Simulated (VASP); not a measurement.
# WS2 (P6_3/mmc) in VASP: relaxation of cell and atoms with PBE+D3(BJ)

Aim: the relaxation of cell and atoms of WS2 with PBE+D3(BJ).

Program: VASP 6.6.1. These are calculated values, not measurements. Logs are shortened: lines on timing, memory, paths and dates and some standing lists are left out, and cuts for length are marked.

## (1) Starting point

It takes space group P6_3/mmc (No. 194, hexagonal). The conventional cell has a = 3.155 Å, b = 3.155 Å, c = 12.141 Å, α = 90.00°, β = 90.00°, γ = 120.00°. W (site symmetry -6m2) has 6 S at 2.41 Å as nearest neighbours. Around S (site symmetry 3m) lie 3 W at 2.41 Å.

## (2) Relaxation of cell and atoms, PBE+D3(BJ)

Input file INCAR:

```
ALGO = Normal
EDIFF = 1E-7
EDIFFG = -0.005
ENCUT = 600
GGA = PE
IBRION = 2
ISIF = 3
ISMEAR = 0
IVDW = 12
KPAR = 2
LASPH = T
LCHARG = F
LREAL = F
LWAVE = F
NELM = 80
NSW = 90
PREC = Accurate
SIGMA = 0.03
```

Input file KPOINTS:

```
k-points
0
Gamma
  12 12 3
```

Input file POSCAR:

```
WS2                                     
1.0
    3.1550962674     -0.0000000000     -0.0000000000
   -1.5775481337      2.7323935150      0.0000000000
   -0.0000000000      0.0000000000     12.1413694379
  W               S             
     2     4
Direct
     0.3333333300000021    0.6666666699999979    0.2500000000000000
     0.6666666699999979    0.3333333300000021    0.7500000000000000
     0.3333333300000021    0.6666666699999979    0.6203170162722264
     0.6666666699999979    0.3333333300000021    0.1203170162722267
     0.3333333300000021    0.6666666699999979    0.8796829837277736
     0.6666666699999979    0.3333333300000021    0.3796829837277734
```

Potentials or basis: VASP PAW PBE potentials, release 64 (W_sv, S).

Command:

```sh
$ cat potpaw_PBE.64/W_sv/POTCAR potpaw_PBE.64/S/POTCAR > POTCAR
$ mpirun -np 2 vasp_std > vasp.out
```

OUTCAR:

```text
EDIFF = 1E-7
   EDIFFG = -0.005
   ENCUT = 600
   GGA = PE
   IBRION = 2
   ISIF = 3
   ISMEAR = 0
   IVDW = 12
   LASPH = T
   LREAL = F
   NELM = 80
   NSW = 90
   PREC = Accurate
 IVDW          = 12

 ion  position               nearest neighbor table
   1  0.333  0.667  0.250-   4 2.41   6 2.41   4 2.41   6 2.41   4 2.41   6 2.41
   2  0.667  0.333  0.750-   3 2.41   5 2.41   3 2.41   5 2.41   3 2.41   5 2.41
   3  0.333  0.667  0.620-   2 2.41   2 2.41   2 2.41
   4  0.667  0.333  0.120-   1 2.41   1 2.41   1 2.41
   5  0.333  0.667  0.880-   2 2.41   2 2.41   2 2.41
   6  0.667  0.333  0.380-   1 2.41   1 2.41   1 2.41

  LATTYP: Found a hexagonal cell.
 ALAT       =     3.1550962674
 C/A-ratio  =     3.8481771740

  Lattice vectors:

 A1 = (   3.1550962674,   0.0000000000,   0.0000000000)
 A2 = (  -1.5775481337,   2.7323935150,   0.0000000000)
 A3 = (   0.0000000000,   0.0000000000,  12.1413694379)

Analysis of symmetry for initial positions (statically):
=====================================================================
 Subroutine PRICEL returns:
 Original cell was already a primitive cell.

 Routine SETGRP: Setting up the symmetry group for a
 hexagonal supercell.

 Subroutine GETGRP returns: Found 24 space group operations
 (whereof 12 operations were pure point group operations)
 out of a pool of 24 trial point group operations.

The static configuration has the point symmetry D_3d.
 The point group associated with its full space group is D_6h.

Analysis of symmetry for dynamics (positions and initial velocities):
=====================================================================
 Subroutine PRICEL returns:
 Original cell was already a primitive cell.

 Routine SETGRP: Setting up the symmetry group for a
 hexagonal supercell.

 Subroutine GETGRP returns: Found 24 space group operations
 (whereof 12 operations were pure point group operations)
 out of a pool of 24 trial point group operations.

The dynamic configuration has the point symmetry D_3d.
 The point group associated with its full space group is D_6h.

 Subroutine INISYM returns: Found 24 space group operations
 (whereof 12 operations are pure point group operations),
 and found     1 'primitive' translations

----------------------------------------------------------------------------------------

                                     Primitive cell

  volume of cell :     104.6703

  direct lattice vectors                    reciprocal lattice vectors
     3.155096267  0.000000000  0.000000000     0.316947540  0.182989748  0.000000000
    -1.577548134  2.732393515  0.000000000     0.000000000  0.365979495  0.000000000
     0.000000000  0.000000000 12.141369438     0.000000000  0.000000000  0.082363032

  length of vectors
     3.155096267  3.155096264 12.141369438     0.365979495  0.365979495  0.082363032

  position of ions in fractional coordinates (direct lattice)
     0.333333330  0.666666670  0.250000000
[... 79 lines left out ...]
   ICHARG =      2    charge: 1-file 2-atom 10-const
   ISPIN  =      1    spin polarized calculation?
   LNONCOLLINEAR =      F non collinear calculations
   LSORBIT =      F    spin-orbit coupling
   LASPH  =      T    aspherical Exc in radial PAW
   ENCUT  =  600.0 eV  44.10 Ry    6.64 a.u.   6.30  6.30 24.25*2*pi/ulx,y,z
   NELM   =     80;   NELMIN=  2; NELMDL= -5     # of ELM steps
   EDIFF  = 0.1E-06   stopping-criterion for ELM
   LREAL  =      F    real-space projection
   EDIFFG = -.5E-02   stopping-criterion for IOM
   NSW    =     90    number of steps for IOM
   IBRION =      2    ionic relax: 0-MD 1-quasi-New 2-CG
   NFREE  =      1    steps in history (QN), initial steepest desc. (CG)
   ISIF   =      3    stress and relaxation
   ISYM   =      2    0-nonsym 1-usesym 2-fastsym
   POTIM  = 0.5000    time-step for ionic-motion
   TEBEG  =    0.0;   TEEND  =   0.0 temperature during run
   PSTRESS=    0.0 pullay stress
   NELECT =      52.0000    total number of electrons
   NUPDOWN=      -1.0000    fix difference up-down
   EMIN   =  10.00;   EMAX   =-10.00  energy-range for DOS
   EFERMI =   0.00;   METHOD = LEGACY
   ISMEAR =     0;   SIGMA  =   0.03  broadening in eV -4-tet -1-fermi 0-gaus
   EFERMI_NEDOS =   21; number of points for ismear=-14 and -15
   IALGO  =     38    algorithm
   IMIX   =      4    mixing-type and parameters
     AMIX     =   0.40;   BMIX     =  1.00
     AMIX_MAG =   1.60;   BMIX_MAG =  1.00
  volume/ion in A,a.u.               =      17.45       117.73
  Fermi-wavevector in a.u.,A,eV,Ry     =   1.296586  2.450193 22.873245  1.681136
  Thomas-Fermi vector in A             =   2.428033
   LORBIT       =      0    0 simple, 1 ext, 2 COOP (PROOUT), +10 PAW based schemes
   GGA     = PE    functional components
   LHFCALC =     F    Hartree Fock is set to
   AEXX    =    0.0000 exact exchange contribution
   IVDW    =    12    specifies the selected vdW correction
   LEPSILON=     F    determine dielectric tensor
   LRPA    =     F    only Hartree local field effects (RPA)
 conjugate gradient relaxation of ions
 non-spin polarized calculation
 Gauss-broadening in eV      SIGMA  =   0.03
  energy-cutoff  :      600.00
  volume of cell :      104.67
 maximum number of plane-waves:      3505
 NGX is ok and might be reduce to    28
   NGX = 13   NGY = 13   NGZ = 49

--------------------------------------- Ionic step        1  -------------------------------------------

 number of electron      51.9999997 magnetization

 Free energy of the ion-electron system (eV)
  ---------------------------------------------------
  ext. energy  EPLUGINS =         0.00000000
  ---------------------------------------------------
  free energy    TOTEN  =       -47.19272761 eV

  energy without entropy =      -47.19272761  energy(sigma->0) =      -47.19272761

------------------------ aborting loop because EDIFF is reached ----------------------------------------

 Edisp (eV)   -2.60890

 E8    (eV) :    -1.0964
[... 211 lines left out ...]
--------------------------------------- Ionic step        6  -------------------------------------------

 number of electron      51.9999997 magnetization

 Free energy of the ion-electron system (eV)
  ---------------------------------------------------
  ext. energy  EPLUGINS =         0.00000000
  ---------------------------------------------------
  free energy    TOTEN  =       -47.19125021 eV

  energy without entropy =      -47.19125021  energy(sigma->0) =      -47.19125021

 E-fermi :   7.9222     XC(G=0): -11.0776

 val. band max:        7.7282680090   @ k =   0.0000   0.0000   0.0000
 cond. band min:       8.6354270451   @ k =   0.1667   0.1667   0.0000
 fundamental gap:      0.9071590361
 Fermi energy:         7.9222058991

 k-point     1 :       0.0000    0.0000    0.0000
  band No.  band energies     occupation
      1     -66.9205      2.00000
      2     -66.9205      2.00000
      3     -31.1779      2.00000
      4     -31.1778      2.00000
      5     -30.9999      2.00000
      6     -30.9999      2.00000
[... 805 lines left out ...]
     30       9.8830      0.00000
     31      10.7613      0.00000

 [... further k-points ...]

------------------------ aborting loop because EDIFF is reached ----------------------------------------

 Edisp (eV)   -2.61040

 E8    (eV) :    -1.0970
[... 29 lines left out ...]
  FREE ENERGIE OF THE ION-ELECTRON SYSTEM (eV)
  ---------------------------------------------------
  free  energy   TOTEN  =       -49.8016493427 eV

  energy  without entropy=      -49.8016493427  energy(sigma->0) =      -49.80164934

 reached required accuracy - stopping structural energy minimisation
```

OSZICAR:

```text
N       E                     dE             d eps       ncg     rms          rms(c)
DAV:   1     0.558861963594E+03    0.55886E+03   -0.31275E+04  2580   0.187E+03
[... 45 lines left out ...]
   5 F= -.49801646E+02 E0= -.49801646E+02  d E =-.151863E-04
       N       E                     dE             d eps       ncg     rms          rms(c)
DAV:   1    -0.471912754145E+02    0.26929E-03   -0.96194E-04  2503   0.226E-01    0.309E-02
DAV:   2    -0.471912551552E+02    0.20259E-04   -0.82679E-05  2750   0.486E-02    0.173E-02
DAV:   3    -0.471912512066E+02    0.39486E-05   -0.10868E-05  2860   0.207E-02    0.893E-03
DAV:   4    -0.471912501367E+02    0.10699E-05   -0.20363E-06  2831   0.805E-03    0.681E-03
DAV:   5    -0.471912502135E+02   -0.76753E-07   -0.67298E-07  2600   0.457E-03
   6 F= -.49801649E+02 E0= -.49801649E+02  d E =-.360004E-05
```

CONTCAR:

```text
WS2
   1.00000000000000
     3.1541047161118496    0.0000000000000000    0.0000000000000000
    -1.5770523580559248    2.7315348063990346    0.0000000000000000
     0.0000000000000000    0.0000000000000000   12.1422886659805762
  W               S
     2     4
Direct
     0.3333333300000021    0.6666666699999979    0.2500000000000000
     0.6666666699999979    0.3333333300000021    0.7500000000000000
     0.3333333300000021    0.6666666699999979    0.6203012446348715
     0.6666666699999979    0.3333333300000021    0.1203012446348715
     0.3333333300000021    0.6666666699999979    0.8796987553651285
     0.6666666699999979    0.3333333300000021    0.3796987553651285

  0.00000000E+00  0.00000000E+00  0.00000000E+00
  0.00000000E+00  0.00000000E+00  0.00000000E+00
  0.00000000E+00  0.00000000E+00  0.00000000E+00
  0.00000000E+00  0.00000000E+00  0.00000000E+00
  0.00000000E+00  0.00000000E+00  0.00000000E+00
  0.00000000E+00  0.00000000E+00  0.00000000E+00
```

It took 2.9 min on 2 MPI ranks of AMD EPYC 9R45 (Zen 5), shared host; peak memory 0.31 GiB.

What came out:

| Property | Result |
| --- | --- |
| Free energy | -49.8016 eV |
| Relaxed volume | 17.44 Å³/atom |
| Relaxed cell | a = 3.154 Å, b = 3.154 Å, c = 12.142 Å, α = 90.00°, β = 90.00°, γ = 120.00° |
| Space group after relaxing (to 0.05 Å) | P6_3/mmc (No. 194) |
| Energy gained by relaxing | 0.0 meV/atom |
| Ionic steps | 6 |
| Pressure after relaxing | 0.0 GPa |
| Band gap on the k mesh | 0.91 eV, indirect (least direct gap 1.83 eV) |
| Dispersion energy per atom | -0.435 eV |

Final structure:
```yaml
crystal:
  lattice:
    - [3.15410, 0.00000, 0.00000]
    - [-1.57705, 2.73153, 0.00000]
    - [0.00000, 0.00000, 12.14229]
  atoms:
    - { symbol: W, position: [0.33333, 0.66667, 0.25000] }
    - { symbol: W, position: [0.66667, 0.33333, 0.75000] }
    - { symbol: S, position: [0.33333, 0.66667, 0.62030] }
    - { symbol: S, position: [0.66667, 0.33333, 0.12030] }
    - { symbol: S, position: [0.33333, 0.66667, 0.87970] }
    - { symbol: S, position: [0.66667, 0.33333, 0.37970] }
```

Caveat: spin-orbit coupling is left out, which moves the levels of the heavy elements; an odd mesh through Γ misses points on the zone boundary, where band edges often lie.
